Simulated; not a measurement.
# BaO2 (I4/mmm): the volume at zero pressure

Aim: the volume at which the pressure of BaO2 (I4/mmm) vanishes.

Computed with an electronic-structure code (DFT PBEsol, scalar-relativistic, plane waves, PAW, unless a step's input says otherwise).

**What was measured.**

From a printed reference work, data compilation, for a bulk crystal of BaO2 at 298.15 K: lattice constant a 3.8154 Å.

The runs below are set against these values where they give the same quantity.

## 1. The system as given

Symmetry: I4/mmm, No. 139, tetragonal system. The conventional cell has a = 3.802 Å, b = 3.802 Å, c = 6.779 Å, α = 90.00°, β = 90.00°, γ = 90.00°. Ba (site symmetry 4/mmm) has 10 O at 2.65 to 2.79 Å as nearest neighbours. O (site symmetry 4mm) has 1 O at 1.48 Å as nearest neighbours.

Coordinates:

```cif
data_structure
_symmetry_space_group_name_H-M 'P 1'
_symmetry_Int_Tables_number 1
_cell_length_a 4.3259
_cell_length_b 4.3259
_cell_length_c 4.3259
_cell_angle_alpha 127.869
_cell_angle_beta 127.869
_cell_angle_gamma 76.838
_cell_volume 48.98
loop_
_atom_site_label
_atom_site_type_symbol
_atom_site_fract_x
_atom_site_fract_y
_atom_site_fract_z
_atom_site_occupancy
Ba1 Ba 0.00000 0.00000 0.00000 1
O1 O 0.39070 0.39070 0.00000 1
O2 O 0.60930 0.60930 0.00000 1
```

## 2. First run, at the start cell

input.yaml

```yaml
crystal:
  lattice:
    - [-1.9008, 1.9008, 3.3893]
    - [1.9008, -1.9008, 3.3893]
    - [1.9008, 1.9008, -3.3893]
  atoms:
    - { symbol: Ba, position: [0.0, 0.0, 0.0] }
    - { symbol: O, position: [0.3907, 0.3907, 0.0] }
    - { symbol: O, position: [0.6093, 0.6093, 0.0] }
basis:
  ecutwfc: 420
  ecutrho_ratio: 4
kpoints:
  mp_grid: { grid: [14, 14, 14] }
hamiltonian:
  xc: pbesol
scf:
  occupations: { method: gaussian, width: 0.05 }
output:
  forces: true
  stress: true
  eigenvalues: true
relax:
  f_tol: 0.01
  max_steps: 60
  cell: { stress_tol: 0.04 }
```

Run with:

```
dft run input.yaml --threads 1 --pin off --max-ram 2560MiB --backend cpu --events-out ev --progress --plain --runs-dir out
```

Output:

```text
Warning: RAYON_NUM_THREADS=1 ignored (pool sized by the plan → 1); use --threads N
Engine: dft, x86_64-unknown-linux-gnu
Pseudopotentials: kind: paw
Pseudopotential: Ba, paw, valence charge 10, recommended cutoff 420 eV (normal), Ba.paw
Pseudopotential: O, paw, valence charge 6, recommended cutoff 420 eV (normal), O.paw
Functional definition: PBEsol
  exchange = pbesol_x
  correlation = pbesol_c
Crystal: 3 atoms, lattice volume = 48.983 Å³
Basis set: ecut = 420 eV, 959 PW (Γ), exchange–correlation on 60×60×60 points (8 copies of the dense FFT grid, shifted against one another)
Bands: 15, of which v1, the nominal top of the filled ones, is band 11 counted from 1 (10 counted from 0)
Symmetry: 16 space group operations
Space group: I4/mmm (ITA 139), of the structure as read, at distance tolerance 3.7e-5 Å
k-points: 244 of 2744
Non-local potential: Ba, projectors of the file, l = 0: 3, l = 1: 2, l = 2: 2, l = 3: 2
Non-local potential: O, projectors of the file, l = 0: 2, l = 1: 2, l = 2: 1
PAW form: soft (Blöchl's): semilocal exchange-correlation on the pseudo side does not see the compensation charge
PAW frozen core: Ba, regenerated for the run's functional, and the local potential with it (the file was generated under x = pbe(κ = 0.804, μ = 0.2195149727645171), c = pbe(β = 0.06672455060314922))
PAW frozen core: O, regenerated for the run's functional, and the local potential with it (the file was generated under x = pbe(κ = 0.804, μ = 0.2195149727645171), c = pbe(β = 0.06672455060314922))
PAW one-centre angular grid: Ba, 194 points (default); XC on 64 Gauss nodes
PAW one-centre angular grid: O, 110 points (default); XC on 64 Gauss nodes
Initial density: superposition of atomic densities (neutral atoms: chi_scale 0, normalization atom), corrected by the library's trained network
Initial wavefunctions: pseudopotential atomic-orbital guess
Functional: x = pbesol(κ = 0.804, μ = 0.12345679012345678), c = pbesol(β = 0.046)
SCF iter   1: F=—  HF=-6985.148903 eV  |F-HF|=—  |Δ(HF+E_count)|=         —  Δρ=1.43e-2  dr2=8.05e-2  ethr=1.77e-3  ⟨swp⟩=7.6  Hψ=26471  notcnv=0
preconditioner: auto → none  [insulator: Δε(μ)=1.846 eV  Ē_g=13.827 eV  σ=0.050 eV  W_gap=1.00  n_scr=14 (ndim 8)  ℏωp=23.7 eV  f_vac=0.009  D(μ)=0.00/eV (n_scr^D=0)  ε∞_Penn≈3.9]
SCF iter   2: F=—  HF=-6985.127076 eV  |F-HF|=—  |Δ(HF+E_count)|=   2.18e-2  Δρ=2.08e-3  dr2=1.54e-3  ethr=3.66e-4  ⟨swp⟩=2.7  Hψ=7978  notcnv=0
SCF iter   3: F=—  HF=-6985.127422 eV  |F-HF|=—  |Δ(HF+E_count)|=   3.46e-4  Δρ=8.37e-4  dr2=1.51e-4  ethr=7.00e-6  ⟨swp⟩=2.3  Hψ=5361  notcnv=0
SCF iter   4: F=—  HF=-6985.127560 eV  |F-HF|=—  |Δ(HF+E_count)|=   1.38e-4  Δρ=9.97e-5  dr2=3.48e-6  ethr=6.85e-7  ⟨swp⟩=2.8  Hψ=6468  notcnv=0
SCF iter   5: F=—  HF=-6985.127555 eV  |F-HF|=—  |Δ(HF+E_count)|=   4.96e-6  Δρ=1.39e-5  dr2=6.23e-8  ethr=1.58e-8  ⟨swp⟩=2.1  Hψ=5762  notcnv=0
SCF iter   6: F=-6985.127556 eV  HF=-6985.127556 eV  |F-HF|=3.01e-9  |Δ(HF+E_count)|=   6.92e-8  Δρ=3.38e-6  dr2=2.51e-9  ethr=2.83e-10  ⟨swp⟩=3.8  Hψ=17613  notcnv=0
SCF 1 converged in 6 iterations: F = -6985.127556 eV  dr2 = 2.51e-9
relax step   1: F+E_penalty+E_count = -6985.12755553 eV  Δ(F+E_penalty+E_count) = +0.000e0 eV  max|allowed force component| = 2.650e-1 eV/Å  Δτ_max = 0.0000 Å  P = -1.751 GPa  Ω = 48.983 Å³  (6 SCF iters, dr2 threshold 1.00e-7 eV, accepted)
Crystal: 3 atoms, lattice volume = 46.805 Å³
Basis set: ecut = 420 eV, 903 PW (Γ), exchange–correlation on 60×60×60 points (8 copies of the dense FFT grid, shifted against one another)
Initial density: handed on by an earlier stage of this run
Initial wavefunctions: those handed on with the density
iter 1 solved again at ethr=3.09e-5 eV; its pass at ethr=3.10e-3 eV (dr2=6.79e-3 eV) is discarded
SCF iter   1: F=—  HF=-6985.129762 eV  |F-HF|=—  |Δ(HF+E_count)|=         —  Δρ=3.76e-3  dr2=6.64e-3  ethr=3.09e-5  ⟨swp⟩=1.0  Hψ=28808  notcnv=0
preconditioner: auto → none  [insulator: Δε(μ)=2.040 eV  Ē_g=14.076 eV  σ=0.050 eV  W_gap=1.00  n_scr=14 (ndim 8)  ℏωp=24.3 eV  f_vac=0.000  D(μ)=0.00/eV (n_scr^D=0)  ε∞_Penn≈4.0]
SCF iter   2: F=—  HF=-6985.128059 eV  |F-HF|=—  |Δ(HF+E_count)|=   1.70e-3  Δρ=1.52e-3  dr2=5.06e-4  ethr=3.02e-5  ⟨swp⟩=2.0  Hψ=5782  notcnv=0
SCF iter   3: F=—  HF=-6985.127995 eV  |F-HF|=—  |Δ(HF+E_count)|=   6.40e-5  Δρ=5.00e-4  dr2=5.17e-5  ethr=2.30e-6  ⟨swp⟩=2.0  Hψ=6233  notcnv=0
SCF iter   4: F=—  HF=-6985.127999 eV  |F-HF|=—  |Δ(HF+E_count)|=   3.31e-6  Δρ=4.82e-5  dr2=6.73e-7  ethr=2.35e-7  ⟨swp⟩=2.4  Hψ=5748  notcnv=0
iter 5 did not close the SCF: its close was put off for the readings that it lacked (scf_convergence_deferred on its scf_iter line)
SCF iter   5: F=-6985.127999 eV  HF=-6985.127999 eV  |F-HF|=1.39e-8  |Δ(HF+E_count)|=   5.02e-7  Δρ=1.10e-5  dr2=4.15e-8  ethr=3.06e-9  ⟨swp⟩=2.5  Hψ=6084  notcnv=0
SCF iter   6: F=-6985.127999 eV  HF=-6985.127999 eV  |F-HF|=7.82e-11  |Δ(HF+E_count)|=   2.48e-8  Δρ=2.24e-6  dr2=1.63e-9  ethr=1.89e-10  ⟨swp⟩=3.0  Hψ=13973  notcnv=0
SCF 2 converged in 6 iterations: F = -6985.127999 eV  dr2 = 1.63e-9
relax step   2: F+E_penalty+E_count = -6985.12799918 eV  Δ(F+E_penalty+E_count) = -4.436e-4 eV  max|allowed force component| = 2.094e-1 eV/Å  Δτ_max = 0.0017 Å  P = +2.342 GPa  Ω = 46.805 Å³  energy of the carried Pulay correction = +7.568e-3 eV  (6 SCF iters, dr2 threshold 3.00e-7 eV, rejected (line search))
Crystal: 3 atoms, lattice volume = 48.176 Å³
Basis set: ecut = 420 eV, 919 PW (Γ), exchange–correlation on 60×60×60 points (8 copies of the dense FFT grid, shifted against one another)
iter 1 solved again at ethr=1.80e-5 eV; its pass at ethr=3.10e-3 eV (dr2=3.96e-3 eV) is discarded
SCF iter   1: F=—  HF=-6985.136988 eV  |F-HF|=—  |Δ(HF+E_count)|=         —  Δρ=3.46e-3  dr2=4.20e-3  ethr=1.80e-5  ⟨swp⟩=1.0  Hψ=27718  notcnv=0
preconditioner: auto → none  [insulator: Δε(μ)=2.146 eV  Ē_g=14.021 eV  σ=0.050 eV  W_gap=1.00  n_scr=14 (ndim 8)  ℏωp=23.9 eV  f_vac=0.002  D(μ)=0.00/eV (n_scr^D=0)  ε∞_Penn≈3.9]
SCF iter   2: F=—  HF=-6985.135932 eV  |F-HF|=—  |Δ(HF+E_count)|=   1.06e-3  Δρ=1.27e-3  dr2=2.57e-4  ethr=1.80e-5  ⟨swp⟩=2.0  Hψ=5595  notcnv=0
SCF iter   3: F=—  HF=-6985.135915 eV  |F-HF|=—  |Δ(HF+E_count)|=   1.71e-5  Δρ=4.87e-4  dr2=3.13e-5  ethr=1.17e-6  ⟨swp⟩=2.0  Hψ=5804  notcnv=0
SCF iter   4: F=—  HF=-6985.135916 eV  |F-HF|=—  |Δ(HF+E_count)|=   3.13e-7  Δρ=4.20e-5  dr2=4.88e-7  ethr=1.42e-7  ⟨swp⟩=2.3  Hψ=6121  notcnv=0
SCF iter   5: F=—  HF=-6985.135915 eV  |F-HF|=—  |Δ(HF+E_count)|=   3.20e-7  Δρ=8.50e-6  dr2=2.24e-8  ethr=2.22e-9  ⟨swp⟩=2.1  Hψ=5416  notcnv=0
SCF iter   6: F=—  HF=-6985.135915 eV  |F-HF|=—  |Δ(HF+E_count)|=   1.93e-8  Δρ=1.65e-6  dr2=8.77e-10  ethr=1.02e-10  ⟨swp⟩=2.1  Hψ=6035  notcnv=0
SCF iter   7: F=-6985.135915 eV  HF=-6985.135915 eV  |F-HF|=5.46e-12  |Δ(HF+E_count)|=  8.48e-10  Δρ=2.02e-7  dr2=9.76e-12  ethr=1.00e-12  ⟨swp⟩=5.2  Hψ=20364  notcnv=0
the search or the solves at the SCF's close seem to have found levels that the self-consistency loop had missed (the run counts 1). By its estimate they hold under 1e-12 electrons; where the run keeps them, the occupations were computed again with them
SCF 3 converged in 7 iterations: F = -6985.135915 eV  dr2 = 9.76e-12
relax step   3: F+E_penalty+E_count = -6985.13591532 eV  Δ(F+E_penalty+E_count) = -8.360e-3 eV  max|allowed force component| = 5.669e-2 eV/Å  Δτ_max = 0.0030 Å  P = -0.116 GPa  Ω = 48.176 Å³  energy of the carried Pulay correction = +2.763e-3 eV  (7 SCF iters, accepted)
[... 13 lines left out ...]
relax step   4: F+E_penalty+E_count = -6985.13612922 eV  Δ(F+E_penalty+E_count) = -2.139e-4 eV  max|allowed force component| = 8.517e-4 eV/Å  Δτ_max = 0.0012 Å  P = +0.024 GPa  Ω = 48.138 Å³  energy of the carried Pulay correction = +2.895e-3 eV  (6 SCF iters, dr2 threshold 2.01e-7 eV, accepted)
[... 13 lines left out ...]
relax step   5: F+E_penalty+E_count = -6985.13611560 eV  Δ(F+E_penalty+E_count) = +1.362e-5 eV  max|allowed force component| = 8.010e-4 eV/Å  Δτ_max = 0.0002 Å  P = +0.019 GPa  Ω = 48.144 Å³  energy of the carried Pulay correction = +2.874e-3 eV  (6 SCF iters, dr2 threshold 2.09e-8 eV, accepted)
[... 12 lines left out ...]
relax step   6: F+E_penalty+E_count = -6985.13607643 eV  Δ(F+E_penalty+E_count) = +3.917e-5 eV  max|allowed force component| = 4.502e-5 eV/Å  Δτ_max = 0.0002 Å  P = +0.000 GPa  Ω = 48.157 Å³  energy of the carried Pulay correction = +2.831e-3 eV  (6 SCF iters, dr2 threshold 8.97e-9 eV, accepted)
[... 11 lines left out ...]
relax step   7: F+E_penalty+E_count = -6985.13321918 eV  Δ(F+E_penalty+E_count) = +2.857e-3 eV  max|allowed force component| = 3.764e-4 eV/Å  Δτ_max = 0.0000 Å  P = -0.103 GPa  Ω = 48.157 Å³  stress off target by 2.39e-1 GPa  SCF on the basis re-selected at this cell (its energy is not comparable with the rows above)  (6 SCF iters)
[... 13 lines left out ...]
relax step   8: F+E_penalty+E_count = -6985.13340967 eV  Δ(F+E_penalty+E_count) = -1.905e-4 eV  max|allowed force component| = 2.121e-4 eV/Å  Δτ_max = 0.0010 Å  P = -0.002 GPa  Ω = 48.089 Å³  energy of the carried Pulay correction = +1.319e-4 eV  (6 SCF iters, dr2 threshold 1.43e-7 eV, accepted)
iter 1 solved again at ethr=1.09e-6 eV; its pass at ethr=3.10e-3 eV (dr2=2.41e-4 eV) is discarded
SCF iter   1: F=—  HF=-6985.133287 eV  |F-HF|=—  |Δ(HF+E_count)|=         —  Δρ=9.47e-6  dr2=5.37e-9  ethr=1.09e-6  ⟨swp⟩=2.1  Hψ=34245  notcnv=0
eigensolver tolerance schedule: the retry pair's looser diagonalisation over-reported the residual by 44799.72 of it (diagonalisation noise at an unbounded share of the residual, at the tolerance the schedule requests for it); recorded, not acted on — ethr = c·dr2/N_el stays at c = 1.0e-1
SCF iter   2: F=—  HF=-6985.133281 eV  |F-HF|=—  |Δ(HF+E_count)|=   5.85e-6  Δρ=5.05e-6  dr2=1.84e-9  ethr=2.44e-11  ⟨swp⟩=3.0  Hψ=8974  notcnv=0
SCF iter   3: F=—  HF=-6985.133281 eV  |F-HF|=—  |Δ(HF+E_count)|=   2.97e-9  Δρ=1.81e-6  dr2=1.08e-9  ethr=8.39e-12  ⟨swp⟩=2.0  Hψ=6100  notcnv=0
SCF iter   4: F=—  HF=-6985.133281 eV  |F-HF|=—  |Δ(HF+E_count)|=  1.12e-10  Δρ=6.56e-7  dr2=1.44e-10  ethr=4.91e-12  ⟨swp⟩=2.3  Hψ=4709  notcnv=0
iter 5 did not close the SCF: its close was put off for the readings that it lacked (scf_convergence_deferred on its scf_iter line)
SCF iter   5: F=-6985.133281 eV  HF=-6985.133281 eV  |F-HF|=2.73e-12  |Δ(HF+E_count)|=  3.18e-11  Δρ=6.60e-8  dr2=1.55e-12  ethr=1.00e-12  ⟨swp⟩=2.0  Hψ=4842  notcnv=0
SCF iter   6: F=-6985.133281 eV  HF=-6985.133281 eV  |F-HF|=1.82e-12  |Δ(HF+E_count)|=  1.82e-12  Δρ=1.88e-8  dr2=1.05e-13  ethr=1.00e-12  ⟨swp⟩=4.0  Hψ=15573  notcnv=0
SCF 9 converged in 6 iterations: F = -6985.133281 eV  dr2 = 1.05e-13
relax step   9: F+E_penalty+E_count = -6985.13328085 eV  Δ(F+E_penalty+E_count) = +1.288e-4 eV  max|allowed force component| = 4.413e-4 eV/Å  Δτ_max = 0.0000 Å  P = -0.003 GPa  Ω = 48.089 Å³  stress off target by 6.79e-3 GPa  SCF on the basis re-selected at this cell (its energy is not comparable with the rows above)  (6 SCF iters)
basis re-selected at this cell: Δ(F+E_penalty+E_count) = +1.288e-4 eV, ΔP = -0.001 GPa vs the last step (what re-selecting the basis moved, of the pressure what is left beyond the Pulay correction that the steps carried, after the strain that the cell walked since its last selection, with what the two solves' SCF thresholds leave and, on support functions, any second-order correction that the steps lacked; it is no measure of the basis error at this ecutwfc). This SCF's stress stands 6.79e-3 GPa from its target on what of the cell is left free (relax.cell.stress_tol is 4.00e-2 GPa) and its largest allowed force component is 4.41e-4 eV/Å (relax.f_tol is 1.00e-2 eV/Å): within both
SCF converged after 6 iterations
Free energy (F): -6985.133281 eV
Harris-Foulkes:  -6985.133281 eV  (|F-HF|=1.82e-12)
Internal energy: -6985.133281 eV  (E = F + TS)
E sigma→0 (E₀):  -6985.133281 eV
Fermi energy:    9.926387 eV
--- Per-component energies (eV) ---
  E_band       = -24.348484
  E_kinetic    = 518.071467
  E_local      = -943.927394  (includes V_loc(G=0)·N_el)
  E_nonlocal   = 155.348562
  E_hartree    = 338.549014
  E_xc         = -313.779437
  E_vxc        = -324.152792  (∫ρ·V_xc dr)
  E_paw        = -5443.874369  (= ΣΔE_a)
  E_vpaw       = -106.791144  (= ΣTr[D̂ρ^β])
  E_aug_tail   = 0.004798  (compensation charges beyond the density's cutoff)
  E_ewald      = -1295.747931
  E_core_change = 0.222009  (= ΣΔE_core)
  E_smearing   = -0.000000  (= −TS)
  E_closure    = 0.000000  (closes the sum)
  Σ components = -6985.133281   (vs F -6985.133281, Δ=0.00e0)
--- Forces (eV/Å), atoms counted from 1 ---
  atom   1  Ba     0.00000000    -0.00000000    -0.00000000
  atom   2  O      0.00000000     0.00000000     0.00044132
  atom   3  O     -0.00000000    -0.00000000    -0.00044132
  max |Σ_I F_I| component: 1.79e-29 eV/Å
--- Stress (GPa, compression-positive) ---
       -0.000713      -0.000000      -0.000000
       -0.000000      -0.000713       0.000000
       -0.000000       0.000000      -0.006790
  P = ⅓ Tr σ = -0.0027 GPa (-0.027 kbar)
--- Band table (eV; the first three rows and the last of 244) ---
  k-point 0: bands = ["-17.2526", "-11.9043", "-5.3765", "-1.9085", "-1.9085", "-1.9003", "2.4168", "5.2718", "5.2718", "7.6870", "7.6870", "12.1553", "13.5793", "14.1612", "16.1860"]
  k-point 1: bands = ["-17.2274", "-11.9408", "-5.3935", "-1.9646", "-1.9005", "-1.8539", "2.4428", "5.0088", "5.2837", "7.6177", "7.7983", "12.3880", "13.8827", "14.1441", "16.0057"]
  k-point 2: bands = ["-17.1577", "-12.0316", "-5.4448", "-2.1179", "-1.8892", "-1.7738", "2.5192", "4.4890", "5.3249", "7.4325", "8.0875", "13.0534", "14.0960", "14.5125", "15.7235"]
  k-point 243: bands = ["-17.0324", "-12.0542", "-6.6343", "-2.2050", "-2.2050", "-1.1088", "3.4328", "5.3257", "5.3257", "8.8938", "8.8938", "10.9581", "13.3286", "14.9017", "16.9755"]
--- Relaxed structure (7 steps of the walk, 6 accepted, 2 SCFs on fresh bases) ---
  F+E_penalty+E_count = -6985.13328085 eV   max|allowed force component| = 4.413e-4 eV/Å   (the final SCF, on the basis selected at the relaxed cell)
  cell:  # Å, volume = 48.0892 Å³
    - [-1.8867717366437522, 1.8867717366437522, 3.377141081667409]
    - [1.8867717366437522, -1.8867717366437522, 3.377141081667409]
    - [1.8867717366437522, 1.8867717366437522, -3.377141081667409]
  atoms:
    - { symbol: Ba, position: [5.464782436873111e-20, 5.464782436873113e-20, 2.031718631050867e-35] }
    - { symbol: O, position: [0.39123891825970253, 0.39123891825970253, -1.5593225085018015e-35] }
    - { symbol: O, position: [0.6087610817402977, 0.6087610817402977, -1.7097341500976103e-35] }
```

Run time: 3.8 min. Hardware: 1 thread of Intel Xeon at 2.50GHz (Skylake/Cascade Lake), shared host; peak memory 0.5 GiB.

Relaxation path:

```
step  energy from step 1 (meV/atom)  largest force component (eV/Å)  pressure (GPa)  volume (Å³/atom)
   1                            0.0                           0.265           -1.75            16.328
   2                           -0.1                           0.209            2.34            15.602
   3                           -2.8                           0.057           -0.12            16.059
   4                           -2.9                           0.001            0.02            16.046
   5                           -2.9                           0.001            0.02            16.048
   6                           -2.8                           0.000            0.00            16.052
   7                           -1.9                           0.000           -0.10            16.052
   8                           -2.0                           0.000            0.00            16.030
   9                           -1.9                           0.000            0.00            16.030
```

Step 1 is the start. Step 2 was tried and not accepted. Step 7 repeats a cell on a basis chosen anew, so the energy can jump there without a move. Step 9 repeats the geometry before it on a plane-wave basis chosen anew for the final cell, which leaves the energy as it was. The run keeps the 16 symmetry operations that it found, so it can't reach a distortion that breaks them.

Result: volume 16.030 Å³/atom, pressure 0.00 GPa, mesh gap 2.06 eV.

## 3. Results

```
         quantity                                                                      value
           volume                                                             16.030 Å³/atom
         pressure                                                                   0.00 GPa
conventional cell  a = 3.774 Å, b = 3.774 Å, c = 6.754 Å, α = 90.00°, β = 90.00°, γ = 90.00°
  gap on the mesh                                                                    2.06 eV
```

What this shows: The volume went from 16.33 to 16.03 Å³/atom (-1.8 %), where 0.00 GPa is left. Measured lattice constant a of BaO2: 3.8154 Å (298.15 K; a printed reference work, data compilation). This calculation gives 3.774 Å (-1.1 %). The calculation has no thermal expansion or zero-point motion.

These are semilocal Kohn-Sham gaps, which aren't the measured quantity. Such gaps usually fall short of the measured ones.
